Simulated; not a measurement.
# Ni3Sn: a trial structure relaxed, part 2 of 3

Where does Ni3Sn go from the start given, structure reported for this formula (P6_3/mmc, No. 194)?

DFT PBE, scalar-relativistic, plane waves, PAW. Earlier steps stand in the parts before.

### 3 A loose first relaxation

Input file input.yaml:

```yaml
crystal:
  lattice:
    - [5.2749982658, 0.0, 0.0]
    - [-2.6374991329, 4.5682825031, 0.0]
    - [0.0, 0.0, 4.234]
  atoms:
    - { symbol: Ni, position: [0.833, 0.666, 0.25] }
    - { symbol: Ni, position: [0.167, 0.833, 0.75] }
    - { symbol: Ni, position: [0.334, 0.167, 0.25] }
    - { symbol: Ni, position: [0.167, 0.334, 0.75] }
    - { symbol: Ni, position: [0.833, 0.167, 0.25] }
    - { symbol: Ni, position: [0.666, 0.833, 0.75] }
    - { symbol: Sn, position: [0.3333333333, 0.6666666667, 0.25] }
    - { symbol: Sn, position: [0.6666666667, 0.3333333333, 0.75] }
basis:
  ecutwfc: 420
kpoints:
  mp_grid: { grid: [6, 6, 4] }
hamiltonian:
  xc: pbe
scf:
  occupations: { method: gaussian, width: 0.1 }
  lower_state_search: "off"
output:
  forces: true
  stress: true
  eigenvalues: true
relax:
  adjacent_minimum: "off"
  f_tol: 0.04
  max_steps: 70
  cell: { stress_tol: 0.4 }
```

Run with:

```bash
$ dft run input.yaml --threads 1 --pin off --max-ram 2560MiB --backend cpu --events-out ev --progress --plain --runs-dir out
```

Standard output:

```text
Warning: RAYON_NUM_THREADS=1 ignored (pool sized by the plan → 1); use --threads N
Engine: dft, x86_64-unknown-linux-gnu
Pseudopotentials: kind: paw
Pseudopotential: Ni, paw, valence charge 18, recommended cutoff 420 eV (normal), Ni.paw
Pseudopotential: Sn, paw, valence charge 14, recommended cutoff 420 eV (normal), Sn.paw
Functional definition: PBE
  parameter kappa = 0.804
  parameter beta = 0.06672455060314922
  exchange = pbe_x(kappa = kappa, mu = beta*pi^2/3)
  correlation = pbe_c(beta = beta)
Crystal: 8 atoms, lattice volume = 102.030 Å³
Basis set: ecut = 420 eV, 2013 PW (Γ), exchange–correlation on 72×72×60 points (8 copies of the dense FFT grid, shifted against one another)
Bands: 82, of which v1, the nominal top of the filled ones, is band 68 counted from 1 (67 counted from 0)
Symmetry: 24 space group operations
Space group: P63/mmc (ITA 194), of the structure as read, at distance tolerance 4.7e-5 Å
k-points: 21 of 144
Non-local potential: Ni, projectors of the file, l = 0: 3, l = 1: 2, l = 2: 3, l = 3: 1
Non-local potential: Sn, projectors of the file, l = 0: 2, l = 1: 2, l = 2: 2, l = 3: 2
PAW form: soft (Blöchl's): semilocal exchange-correlation on the pseudo side does not see the compensation charge
PAW one-centre angular grid: Ni, 590 points (default); XC on 64 Gauss nodes
PAW one-centre angular grid: Sn, 590 points (default); XC on 64 Gauss nodes
Initial density: superposition of atomic densities (neutral atoms: chi_scale 0, normalization atom), corrected by the library's trained network
Initial wavefunctions: pseudopotential atomic-orbital guess
Functional: x = pbe(κ = 0.804, μ = 0.2195149727645171), c = pbe(β = 0.06672455060314922)
SCF iter   1: F=—  HF=-47087.984166 eV  |F-HF|=—  |Δ(HF+E_count)|=         —  Δρ=3.02e-3  dr2=2.84e-3  ethr=1.77e-3  ⟨swp⟩=5.7  Hψ=6247  notcnv=0  defer=26
preconditioner: auto → Kerker (q_TF=auto, 2.862 Å⁻¹)  [metal: Δε(μ)=0.033 eV  Ē_g=11.861 eV  σ=0.100 eV  W_gap=0.18  n_scr=44 (ndim 8)  ℏωp=34.5 eV  f_vac=0.000  D(μ)=4.39/eV (n_scr^D=32)]
SCF iter   2: F=—  HF=-47087.983687 eV  |F-HF|=—  |Δ(HF+E_count)|=   4.80e-4  Δρ=1.68e-3  dr2=1.23e-3  ethr=2.09e-6  ⟨swp⟩=2.0  Hψ=3277  notcnv=0  defer=39
SCF iter   3: F=—  HF=-47087.983991 eV  |F-HF|=—  |Δ(HF+E_count)|=   3.05e-4  Δρ=3.74e-4  dr2=1.59e-4  ethr=9.08e-7  ⟨swp⟩=2.0  Hψ=2180  notcnv=0  defer=39
SCF iter   4: F=—  HF=-47087.983960 eV  |F-HF|=—  |Δ(HF+E_count)|=   3.16e-5  Δρ=1.44e-4  dr2=2.47e-5  ethr=1.17e-7  ⟨swp⟩=2.0  Hψ=2214  notcnv=0  defer=39
SCF iter   5: F=—  HF=-47087.983928 eV  |F-HF|=—  |Δ(HF+E_count)|=   3.20e-5  Δρ=6.70e-5  dr2=5.71e-6  ethr=1.82e-8  ⟨swp⟩=2.0  Hψ=2310  notcnv=0  defer=39
SCF iter   6: F=—  HF=-47087.983927 eV  |F-HF|=—  |Δ(HF+E_count)|=   8.53e-7  Δρ=1.54e-5  dr2=1.80e-7  ethr=4.20e-9  ⟨swp⟩=2.0  Hψ=2162  notcnv=0  defer=39
SCF iter   7: F=-47087.983927 eV  HF=-47087.983927 eV  |F-HF|=3.89e-8  |Δ(HF+E_count)|=   3.56e-8  Δρ=7.57e-6  dr2=3.69e-8  ethr=7.35e-11  ⟨swp⟩=9.1  Hψ=8205  notcnv=0
SCF 1 converged in 7 iterations: F = -47087.983927 eV  dr2 = 3.69e-8
relax step   1: F+E_penalty+E_count = -47087.98392698 eV  Δ(F+E_penalty+E_count) = +0.000e0 eV  max|allowed force component| = 7.378e-1 eV/Å  Δτ_max = 0.0000 Å  P = +3.814 GPa  Ω = 102.030 Å³  (7 SCF iters, dr2 threshold 1.00e-7 eV, accepted)
Crystal: 8 atoms, lattice volume = 103.927 Å³
Basis set: ecut = 420 eV, 2025 PW (Γ), exchange–correlation on 72×72×60 points (8 copies of the dense FFT grid, shifted against one another)
Initial density: handed on by an earlier stage of this run
Initial wavefunctions: those handed on with the density
iter 1 solved again at ethr=5.39e-5 eV; its pass at ethr=3.10e-3 eV (dr2=7.34e-2 eV) is discarded
SCF iter   1: F=—  HF=-47088.130057 eV  |F-HF|=—  |Δ(HF+E_count)|=         —  Δρ=5.55e-3  dr2=7.28e-2  ethr=5.39e-5  ⟨swp⟩=2.1  Hψ=7790  notcnv=0
preconditioner: auto → Kerker (q_TF=auto, 2.853 Å⁻¹)  [metal: Δε(μ)=0.049 eV  Ē_g=11.779 eV  σ=0.100 eV  W_gap=0.27  n_scr=44 (ndim 8)  ℏωp=34.2 eV  f_vac=0.000  D(μ)=4.54/eV (n_scr^D=44)]
SCF iter   2: F=—  HF=-47088.117471 eV  |F-HF|=—  |Δ(HF+E_count)|=   1.26e-2  Δρ=3.39e-3  dr2=3.39e-2  ethr=5.35e-5  ⟨swp⟩=1.0  Hψ=1722  notcnv=0
SCF iter   3: F=—  HF=-47088.107530 eV  |F-HF|=—  |Δ(HF+E_count)|=   9.94e-3  Δρ=7.98e-4  dr2=4.72e-4  ethr=2.49e-5  ⟨swp⟩=2.0  Hψ=2701  notcnv=0
SCF iter   4: F=—  HF=-47088.107414 eV  |F-HF|=—  |Δ(HF+E_count)|=   1.16e-4  Δρ=3.20e-4  dr2=7.88e-5  ethr=3.47e-7  ⟨swp⟩=2.6  Hψ=3225  notcnv=0
SCF iter   5: F=—  HF=-47088.107396 eV  |F-HF|=—  |Δ(HF+E_count)|=   1.81e-5  Δρ=1.18e-4  dr2=1.32e-5  ethr=5.79e-8  ⟨swp⟩=2.0  Hψ=2497  notcnv=0
SCF iter   6: F=—  HF=-47088.107396 eV  |F-HF|=—  |Δ(HF+E_count)|=   8.42e-7  Δρ=2.76e-5  dr2=8.11e-7  ethr=9.72e-9  ⟨swp⟩=2.5  Hψ=2309  notcnv=0
SCF iter   7: F=-47088.107395 eV  HF=-47088.107395 eV  |F-HF|=8.29e-8  |Δ(HF+E_count)|=   1.77e-7  Δρ=9.30e-6  dr2=1.01e-7  ethr=5.88e-10  ⟨swp⟩=6.1  Hψ=7478  notcnv=0
SCF 2 converged in 7 iterations: F = -47088.107395 eV  dr2 = 1.01e-7
relax step   2: F+E_penalty+E_count = -47088.10739526 eV  Δ(F+E_penalty+E_count) = -1.235e-1 eV  max|allowed force component| = 3.891e-1 eV/Å  Δτ_max = 0.0298 Å  P = +0.166 GPa  Ω = 103.927 Å³  energy of the carried Pulay correction = -1.302e-3 eV  (7 SCF iters, dr2 threshold 8.00e-7 eV, accepted)
Crystal: 8 atoms, lattice volume = 103.602 Å³
iter 1 solved again at ethr=1.01e-4 eV; its pass at ethr=3.10e-3 eV (dr2=1.37e-1 eV) is discarded
SCF iter   1: F=—  HF=-47088.189798 eV  |F-HF|=—  |Δ(HF+E_count)|=         —  Δρ=7.21e-3  dr2=1.33e-1  ethr=1.01e-4  ⟨swp⟩=1.9  Hψ=6428  notcnv=0
preconditioner: auto → Kerker (q_TF=auto, 2.855 Å⁻¹)  [metal: Δε(μ)=0.015 eV  Ē_g=11.776 eV  σ=0.100 eV  W_gap=0.08  n_scr=44 (ndim 8)  ℏωp=34.2 eV  f_vac=0.000  D(μ)=4.43/eV (n_scr^D=32)]
SCF iter   2: F=—  HF=-47088.168440 eV  |F-HF|=—  |Δ(HF+E_count)|=   2.14e-2  Δρ=4.38e-3  dr2=6.30e-2  ethr=9.79e-5  ⟨swp⟩=1.0  Hψ=1722  notcnv=0
SCF iter   3: F=—  HF=-47088.151124 eV  |F-HF|=—  |Δ(HF+E_count)|=   1.73e-2  Δρ=1.01e-3  dr2=1.00e-3  ethr=4.63e-5  ⟨swp⟩=2.0  Hψ=2695  notcnv=0
SCF iter   4: F=—  HF=-47088.150893 eV  |F-HF|=—  |Δ(HF+E_count)|=   2.31e-4  Δρ=3.17e-4  dr2=8.97e-5  ethr=7.38e-7  ⟨swp⟩=2.2  Hψ=2811  notcnv=0
SCF iter   5: F=—  HF=-47088.150855 eV  |F-HF|=—  |Δ(HF+E_count)|=   3.83e-5  Δρ=1.46e-4  dr2=2.00e-5  ethr=6.60e-8  ⟨swp⟩=2.0  Hψ=2563  notcnv=0
SCF iter   6: F=—  HF=-47088.150853 eV  |F-HF|=—  |Δ(HF+E_count)|=   1.66e-6  Δρ=5.52e-5  dr2=1.73e-6  ethr=1.47e-8  ⟨swp⟩=2.0  Hψ=2262  notcnv=0
SCF iter   7: F=-47088.150853 eV  HF=-47088.150853 eV  |F-HF|=1.14e-7  |Δ(HF+E_count)|=   5.15e-7  Δρ=1.33e-5  dr2=1.75e-7  ethr=5.88e-10  ⟨swp⟩=6.5  Hψ=7691  notcnv=0
SCF 3 converged in 7 iterations: F = -47088.150853 eV  dr2 = 1.75e-7
relax step   3: F+E_penalty+E_count = -47088.15085267 eV  Δ(F+E_penalty+E_count) = -4.346e-2 eV  max|allowed force component| = 2.182e-2 eV/Å  Δτ_max = 0.0389 Å  P = +0.748 GPa  Ω = 103.602 Å³  energy of the carried Pulay correction = -1.081e-3 eV  (7 SCF iters, dr2 threshold 8.00e-7 eV, accepted)
Crystal: 8 atoms, lattice volume = 104.033 Å³
iter 1 solved again at ethr=4.87e-7 eV; its pass at ethr=3.10e-3 eV (dr2=6.63e-4 eV) is discarded
SCF iter   1: F=—  HF=-47088.151981 eV  |F-HF|=—  |Δ(HF+E_count)|=         —  Δρ=4.57e-4  dr2=6.66e-4  ethr=4.87e-7  ⟨swp⟩=2.0  Hψ=6870  notcnv=0
preconditioner: auto → Kerker (q_TF=auto, 2.853 Å⁻¹)  [metal: Δε(μ)=0.015 eV  Ē_g=11.746 eV  σ=0.100 eV  W_gap=0.08  n_scr=44 (ndim 8)  ℏωp=34.2 eV  f_vac=0.000  D(μ)=4.65/eV (n_scr^D=44)]
SCF iter   2: F=—  HF=-47088.151878 eV  |F-HF|=—  |Δ(HF+E_count)|=   1.02e-4  Δρ=3.01e-4  dr2=3.46e-4  ethr=4.87e-7  ⟨swp⟩=1.0  Hψ=1722  notcnv=0
SCF iter   3: F=—  HF=-47088.151787 eV  |F-HF|=—  |Δ(HF+E_count)|=   9.18e-5  Δρ=6.98e-5  dr2=5.47e-6  ethr=2.55e-7  ⟨swp⟩=2.0  Hψ=2373  notcnv=0
SCF iter   4: F=—  HF=-47088.151785 eV  |F-HF|=—  |Δ(HF+E_count)|=   1.37e-6  Δρ=2.80e-5  dr2=9.94e-7  ethr=4.02e-9  ⟨swp⟩=2.2  Hψ=2611  notcnv=0
iter 5 did not close the SCF: its close was put off for the readings that it lacked (scf_convergence_deferred on its scf_iter line)
SCF iter   5: F=-47088.151785 eV  HF=-47088.151785 eV  |F-HF|=8.04e-8  |Δ(HF+E_count)|=   2.06e-7  Δρ=1.35e-5  dr2=1.14e-7  ethr=7.31e-10  ⟨swp⟩=2.0  Hψ=2203  notcnv=0
SCF iter   6: F=-47088.151785 eV  HF=-47088.151785 eV  |F-HF|=1.01e-8  |Δ(HF+E_count)|=   1.65e-8  Δρ=4.10e-6  dr2=1.13e-8  ethr=8.37e-11  ⟨swp⟩=2.6  Hψ=5225  notcnv=0
SCF 4 converged in 6 iterations: F = -47088.151785 eV  dr2 = 1.13e-8
relax step   4: F+E_penalty+E_count = -47088.15178496 eV  Δ(F+E_penalty+E_count) = -9.323e-4 eV  max|allowed force component| = 4.757e-3 eV/Å  Δτ_max = 0.0019 Å  P = +0.039 GPa  Ω = 104.033 Å³  energy of the carried Pulay correction = -1.375e-3 eV  (6 SCF iters, dr2 threshold 8.00e-7 eV, accepted)
Initial wavefunctions: pseudopotential atomic-orbital guess (no wavefunctions were taken with the density)
iter 1 solved again at ethr=5.60e-8 eV; its pass at ethr=3.10e-3 eV (dr2=7.61e-5 eV) is discarded
SCF iter   1: F=—  HF=-47088.152306 eV  |F-HF|=—  |Δ(HF+E_count)|=         —  Δρ=5.41e-4  dr2=6.42e-6  ethr=5.60e-8  ⟨swp⟩=3.5  Hψ=11070  notcnv=0
preconditioner: auto → Kerker (q_TF=auto, 2.853 Å⁻¹)  [metal: Δε(μ)=0.015 eV  Ē_g=11.744 eV  σ=0.100 eV  W_gap=0.08  n_scr=44 (ndim 8)  ℏωp=34.2 eV  f_vac=0.000  D(μ)=4.64/eV (n_scr^D=44)]
SCF iter   2: F=—  HF=-47088.152846 eV  |F-HF|=—  |Δ(HF+E_count)|=   5.41e-4  Δρ=2.76e-4  dr2=2.01e-6  ethr=4.72e-9  ⟨swp⟩=1.0  Hψ=1722  notcnv=0
SCF iter   3: F=—  HF=-47088.153039 eV  |F-HF|=—  |Δ(HF+E_count)|=   1.92e-4  Δρ=1.94e-5  dr2=5.11e-8  ethr=1.48e-9  ⟨swp⟩=1.0  Hψ=1722  notcnv=0
iter 4 did not close the SCF: its close was put off for the readings that it lacked (scf_convergence_deferred on its scf_iter line)
SCF iter   4: F=-47088.153039 eV  HF=-47088.153039 eV  |F-HF|=3.19e-9  |Δ(HF+E_count)|=   6.60e-7  Δρ=1.66e-6  dr2=1.05e-9  ethr=3.75e-11  ⟨swp⟩=2.4  Hψ=3138  notcnv=0
iter 5 did not close the SCF: its close was put off for the readings that it lacked (scf_convergence_deferred on its scf_iter line)
SCF iter   5: F=-47088.153039 eV  HF=-47088.153039 eV  |F-HF|=7.28e-12  |Δ(HF+E_count)|=   2.70e-9  Δρ=1.56e-6  dr2=1.59e-9  ethr=1.00e-12  ⟨swp⟩=2.0  Hψ=3156  notcnv=0
SCF iter   6: F=-47088.153039 eV  HF=-47088.153039 eV  |F-HF|=5.82e-11  |Δ(HF+E_count)|=   1.29e-9  Δρ=2.53e-7  dr2=6.55e-11  ethr=1.00e-12  ⟨swp⟩=2.6  Hψ=4847  notcnv=0
SCF 5 converged in 6 iterations: F = -47088.153039 eV  dr2 = 6.55e-11
relax step   5: F+E_penalty+E_count = -47088.15303931 eV  Δ(F+E_penalty+E_count) = -1.254e-3 eV  max|allowed force component| = 4.622e-3 eV/Å  Δτ_max = 0.0000 Å  P = +0.022 GPa  Ω = 104.033 Å³  stress off target by 6.55e-2 GPa  SCF on the basis re-selected at this cell (its energy is not comparable with the rows above)  (6 SCF iters)
basis re-selected at this cell: Δ(F+E_penalty+E_count) = -1.254e-3 eV, ΔP = -0.017 GPa vs the last step (what re-selecting the basis moved, of the pressure what is left beyond the Pulay correction that the steps carried, after the strain that the cell walked since its last selection, with what the two solves' SCF thresholds leave and, on support functions, any second-order correction that the steps lacked; it is no measure of the basis error at this ecutwfc). This SCF's stress stands 6.55e-2 GPa from its target on what of the cell is left free (relax.cell.stress_tol is 4.00e-1 GPa) and its largest allowed force component is 4.62e-3 eV/Å (relax.f_tol is 4.00e-2 eV/Å): within both
SCF converged after 6 iterations
Free energy (F): -47088.153039 eV
Harris-Foulkes:  -47088.153039 eV  (|F-HF|=5.82e-11)
Internal energy: -47088.129841 eV  (E = F + TS)
E sigma→0 (E₀):  -47088.141440 eV
Entropy (-TS):   -0.023198 eV (-2.900 meV/atom)
Fermi energy:    17.333115 eV
--- Per-component energies (eV) ---
  E_band       = -1744.691079
  E_kinetic    = 2084.341970
  E_local      = -23427.465067  (includes V_loc(G=0)·N_el)
  E_nonlocal   = 3777.379627
  E_hartree    = 10296.606953
  E_xc         = -1272.601685
  E_vxc        = -847.609618  (∫ρ·V_xc dr)
  E_paw        = -18086.100127  (= ΣΔE_a)
  E_vpaw       = -3924.555840  (= ΣTr[D̂ρ^β])
  E_aug_tail   = 0.002797  (compensation charges beyond the density's cutoff)
  E_ewald      = -20460.294308
  E_smearing   = -0.023198  (= −TS)
  E_closure    = -0.000000  (closes the sum)
  Σ components = -47088.153039   (vs F -47088.153039, Δ=0.00e0)
--- Forces (eV/Å), atoms counted from 1 ---
  atom   1  Ni     0.00000000     0.00462214     0.00000000
  atom   2  Ni    -0.00400289     0.00231107     0.00000000
  atom   3  Ni    -0.00400289    -0.00231107     0.00000000
  atom   4  Ni     0.00000000    -0.00462214     0.00000000
  atom   5  Ni     0.00400289    -0.00231107    -0.00000000
  atom   6  Ni     0.00400289     0.00231107    -0.00000000
  atom   7  Sn     0.00000000     0.00000000     0.00000000
  atom   8  Sn     0.00000000    -0.00000000    -0.00000000
  max |Σ_I F_I| component: 1.21e-17 eV/Å
--- Stress (GPa, compression-positive) ---
        0.065021       0.000000       0.000000
        0.000000       0.065021       0.000000
        0.000000       0.000000      -0.065461
  P = ⅓ Tr σ = 0.0215 GPa (0.215 kbar)
--- Band table (eV; the first three rows and the last of 21) ---
  k-point 0: bands = ["-85.5018", "-85.4902", "-85.4902", "-85.4885", "-85.4836", "-85.4836", "-45.9550", "-45.9491", "-45.9437", "-45.9437", "-45.9348", "-45.9348", "-45.9344", "-45.9168", "-45.9154", "-45.9154", "-45.8840", "-45.8667", "-45.8667", "-45.8635", "-45.8635", "-45.8625", "-45.8625", "-45.8501", "-3.9783", "-3.9683", "-3.9683", "-3.9656", "-3.9656", "-3.9587", "-3.9587", "-3.9381", "-3.9064", "-3.9064", "6.0661", "10.0018", "13.1660", "13.1660", "13.3500", "13.3500", "13.5016", "13.7745", "13.9503", "14.4846", "14.4846", "14.7937", "14.7937", "15.0629", "15.1085", "15.1433", "15.4368", "15.6005", "15.6005", "15.6427", "15.6427", "16.2797", "16.2797", "16.3734", "16.3734", "16.4625", "16.4625", "16.5938", "16.5938", "16.8540", "17.0602", "17.1792", "17.1895", "17.4898", "17.6290", "17.6290", "18.3497", "18.3497", "19.8135", "21.7764", "23.2372", "23.2372", "24.1342", "24.1342", "24.4223", "24.6652", "26.1037", "26.1037"]
  k-point 1: bands = ["-85.4998", "-85.4905", "-85.4892", "-85.4892", "-85.4846", "-85.4846", "-45.9540", "-45.9526", "-45.9526", "-45.9498", "-45.9425", "-45.9425", "-45.9224", "-45.9120", "-45.8977", "-45.8977", "-45.8888", "-45.8676", "-45.8676", "-45.8631", "-45.8631", "-45.8629", "-45.8629", "-45.8627", "-3.9856", "-3.9856", "-3.9766", "-3.9766", "-3.9633", "-3.9346", "-3.9338", "-3.9338", "-3.9078", "-3.9078", "6.5792", "9.5571", "12.6810", "13.1956", "13.4071", "13.4071", "13.7349", "13.7349", "14.1328", "14.6210", "14.6210", "14.6893", "14.6893", "14.8945", "15.0648", "15.4899", "15.4899", "15.6483", "15.7511", "15.7511", "16.0762", "16.2186", "16.2186", "16.2315", "16.2315", "16.4310", "16.5042", "16.5042", "16.5656", "16.5656", "16.8710", "17.0805", "17.1626", "17.3410", "17.3410", "17.4181", "18.0889", "18.0889", "20.0713", "21.5252", "21.9102", "21.9102", "22.3524", "22.3524", "23.2360", "27.7223", "27.9088", "27.9088"]
  k-point 2: bands = ["-85.4951", "-85.4951", "-85.4869", "-85.4869", "-85.4869", "-85.4869", "-45.9535", "-45.9535", "-45.9535", "-45.9535", "-45.9518", "-45.9518", "-45.9004", "-45.9004", "-45.8927", "-45.8927", "-45.8759", "-45.8759", "-45.8759", "-45.8759", "-45.8638", "-45.8638", "-45.8638", "-45.8638", "-3.9891", "-3.9891", "-3.9891", "-3.9891", "-3.9397", "-3.9397", "-3.9151", "-3.9151", "-3.9151", "-3.9151", "7.9935", "7.9935", "12.5172", "12.5172", "13.9319", "13.9319", "13.9319", "13.9319", "14.8036", "14.8036", "14.8036", "14.8036", "14.8214", "14.8214", "15.3199", "15.3199", "15.3812", "15.3812", "15.3812", "15.3812", "16.1729", "16.1729", "16.1729", "16.1729", "16.2102", "16.2102", "16.6146", "16.6146", "16.6146", "16.6146", "17.0869", "17.0869", "17.1217", "17.1217", "17.3263", "17.3263", "17.3263", "17.3263", "19.9528", "19.9528", "21.3329", "21.3329", "21.3329", "21.3329", "27.8677", "27.8677", "30.2722", "30.2722"]
  k-point 20: bands = ["-85.4932", "-85.4932", "-85.4889", "-85.4889", "-85.4869", "-85.4869", "-45.9497", "-45.9497", "-45.9462", "-45.9462", "-45.9353", "-45.9353", "-45.9084", "-45.9084", "-45.8866", "-45.8866", "-45.8857", "-45.8857", "-45.8787", "-45.8787", "-45.8738", "-45.8738", "-45.8675", "-45.8675", "-3.9673", "-3.9673", "-3.9531", "-3.9531", "-3.9469", "-3.9469", "-3.9292", "-3.9292", "-3.9289", "-3.9289", "8.9960", "8.9960", "11.1977", "11.1977", "12.2151", "12.2151", "14.1192", "14.1192", "14.4603", "14.4603", "14.7345", "14.7345", "14.9212", "14.9212", "15.1013", "15.1013", "15.4131", "15.4131", "15.7436", "15.7436", "15.7563", "15.7563", "16.2808", "16.2808", "16.3018", "16.3018", "16.5238", "16.5238", "16.5792", "16.5792", "16.7035", "16.7035", "17.0210", "17.0210", "17.0802", "17.0802", "19.8223", "19.8223", "21.4941", "21.4941", "21.9466", "21.9466", "26.5194", "26.5194", "27.0590", "27.0590", "27.6527", "27.6527"]
--- Relaxed structure (4 steps of the walk, 4 accepted, 1 SCFs on fresh bases) ---
  F+E_penalty+E_count = -47088.15303931 eV   max|allowed force component| = 4.622e-3 eV/Å   (the final SCF, on the basis selected at the relaxed cell)
  cell:  # Å, volume = 104.0332 Å³
    - [5.307176547757463, 0.0, 5.254170754575411e-34]
    - [-2.6535882738787313, 4.59614971272696, 1.1335831543696118e-18]
    - [4.2172827087181045e-34, 1.0506335963993255e-18, 4.264951560745701]
  atoms:
    - { symbol: Ni, position: [0.8403235603316604, 0.6806471206633209, 0.25] }
    - { symbol: Ni, position: [0.15967643966833966, 0.8403235603316604, 0.75] }
    - { symbol: Ni, position: [0.3193528793366794, 0.1596764396683397, 0.25] }
    - { symbol: Ni, position: [0.1596764396683397, 0.3193528793366794, 0.75] }
    - { symbol: Ni, position: [0.8403235603316602, 0.1596764396683397, 0.25] }
    - { symbol: Ni, position: [0.6806471206633209, 0.8403235603316604, 0.75] }
    - { symbol: Sn, position: [0.33333333333333337, 0.6666666666666669, 0.25] }
    - { symbol: Sn, position: [0.6666666666666667, 0.33333333333333337, 0.75] }
```

Wall time 36 s (1 thread of Intel Xeon 6975P-C (Granite Rapids), shared host); peak memory 0.53 GiB.

Step by step:

| step | E - E(step 1) (eV/cell) | largest force component (eV/Å) | pressure (GPa) | volume (Å³) |
| --- | --- | --- | --- | --- |
| 1 | 0.0000 | 0.7378 | 3.81 | 102.03 |
| 2 | -0.1235 | 0.3891 | 0.17 | 103.93 |
| 3 | -0.1669 | 0.0218 | 0.75 | 103.60 |
| 4 | -0.1679 | 0.0048 | 0.04 | 104.03 |
| 5 | -0.1691 | 0.0046 | 0.02 | 104.03 |

Step 1 is the start. Step 5 repeats the geometry before it on a plane-wave basis chosen anew for that cell, so its energy need not be comparable with the rows above.

|  | before | after | change |
| --- | --- | --- | --- |
| a (Å) | 5.275 | 5.307 | +0.6 % |
| b (Å) | 5.275 | 5.307 | +0.6 % |
| c (Å) | 4.234 | 4.265 | +0.7 % |
| volume (Å³/atom) | 12.75 | 13.00 | +2.0 % |
| shortest distance (Å) | 2.606 | 2.542 | -2.4 % |
| space group (0.01 Å) | P6_3/mmc | P6_3/mmc | same |

Forces and stress were held to the start's 24 operations: a distortion of lower symmetry was not tested.

[end of part 2 of 3]
